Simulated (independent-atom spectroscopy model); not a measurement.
Simulated for a thin foil from relativistic binary-encounter-Bethe cross sections with tabulated yields, Coster-Kronig feeding and branching; no absorption or detector response. Only a fixed set of main lines is modelled (Kα, Kβ; from Sc Lℓ, Lη, Lα, Lβ1-4,6,15, Lγ1-3; from Gd Mα and Mβ, which are rough), and Siegbahn partners within 80 eV are merged at their weighted mean. Lines under 0.5 % are left out. Conditions: 200 keV beam, spectrum up to 10 keV.

Q: Every element of the compound shows at least one peak. Which elements are present, and in what ratio?

| energy (keV) | relative intensity |
| --- | --- |
| 0.525 | 100.0 |
| 0.556 | 2.8 |
| 0.568 | 0.82 |
| 0.637 | 21.1 |
| 0.648 | 6.5 |
| 0.720 | 1.3 |
| 3.188 | 2.6 |
| 3.437 | 0.86 |
| 3.604 | 69.1 |
| 3.844 | 30.2 |
| 3.915 | 11.6 |
| 3.980 | 0.54 |
| 4.101 | 8.7 |
| 4.349 | 3.9 |
| 4.600 | 2.4 |
| 5.895 | 33.4 |
| 6.490 | 4.5 |

In this model the signal per atom, relative to the largest, is 0.482 for the peak at 0.525, 0.966 for the peak at 5.895, 1.00 for the peak at 3.604.

A: MnSb₂O₆. Assignments: 0.525 O Kα1,2, 0.556 Mn Lℓ, 0.568 Mn Lη, 0.637 Mn Lα1,2, 0.648 Mn Lβ1, 0.720 Mn Lβ3,4, 3.188 Sb Lℓ, 3.437 Sb Lη, 3.604 Sb Lα1,2, 3.844 Sb Lβ1, 3.915 Sb Lβ3,4, 3.980 Sb Lβ6, 4.101 Sb Lβ2,15, 4.349 Sb Lγ1, 4.600 Sb Lγ2,3, 5.895 Mn Kα1,2, 6.490 Mn Kβ1,3. Intensity over signal per atom gives O 100.0/0.482 ≈ 210, Mn 33.4/0.966 ≈ 35, Sb 69.1/1.00 ≈ 69, in the ratio 6 : 1 : 2.
